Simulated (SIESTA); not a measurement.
# SnS under changes of volume

One of the cells (24.192 Å³/atom); the others are scaled copies at fixed shape and fractional positions:

```xyz
8
Lattice="11.2000 0.0000 0.0000 0.0000 3.9870 0.0000 0.0000 0.0000 4.3340" Properties=species:S:1:pos:R:3 pbc="T T T"
Sn    9.8627    2.9903    3.8148
Sn    6.9373    0.9968    1.6478
Sn    4.2627    2.9903    2.6862
Sn    1.3373    0.9968    0.5192
S     1.6710    2.9903    2.2567
S     3.9290    0.9968    0.0897
S     7.2710    2.9903    4.2443
S     9.5290    0.9968    2.0773
```

* Program: SIESTA 5.4.2
* Functional: LDA
* Potentials or basis: PseudoDojo 0.4 standard (LDA files)
* Basis: DZP (energy shift 0.003 Ry; two zetas on semicore shells)
* Grid cutoff: 500 Ry
* Energy shift: 0.003 Ry
* k mesh: 3 × 7 × 6
* Occupations: fermi-dirac, width 0.05 eV
* Spin: no spin polarisation

| volume (Å³/atom) | energy over the lowest point (meV/atom) | pressure (GPa) | gap on the mesh (eV) | largest force (eV/Å) |
| --- | --- | --- | --- | --- |
| 22.740 | 8.85 | 3.0 | 0.70 | 0.635 |
| 23.224 | 2.23 | 1.4 | 0.78 | 0.480 |
| 23.708 | 0.00 | 0.1 | 0.85 | 0.334 |
| 24.192 | ? | ? | ? | ? |
| 24.675 | 7.11 | -2.3 | 0.97 | 0.128 |
| 25.159 | 15.69 | -3.3 | 1.00 | 0.053 |
| 25.643 | 27.18 | -4.3 | 1.02 | 0.169 |

Problem. What does the run at 24.192 Å³/atom give?

Solution. Energy over the lowest point 1.77 meV/atom; pressure -1.2 GPa; gap on the mesh 0.92 eV; largest force 0.221 eV/Å.

Worked out: A Birch-Murnaghan fit of order 3 (a polynomial in V^(-2/3)) to the other rows has its minimum at 23.73 Å³/atom with B0 = V·E''(V) = 64 GPa and B' = 4.1 at fixed shape and positions, which overstates the stiffness. It gives 1.77 meV/atom at 24.192 Å³/atom, against the run's 1.77, and -dE/dV = -1.2 GPa, against -1.2. A parabola through the other rows of the gap, of slope 2.67 eV per unit of ln V there, gives 0.92 eV, against the run's 0.92.

Energies are extrapolated to zero smearing.

Caveats: spin-orbit coupling is left out, which moves the levels of the heavy elements; an odd mesh through Γ misses points on the zone boundary, where band edges often lie; the basis of atomic orbitals isn't converged, which shifts pressures, moduli and gaps.

Run times: 7 timed runs behind this (LDA single point; inputs of 8 atoms) needed 92 s to 1.7 min of wall time each (median 95 s), on one thread of Arm Neoverse V2. Launch command of the longest: `siesta SnS.fdf > SnS.out 2>&1`. The hosts were shared, so the times are rough.
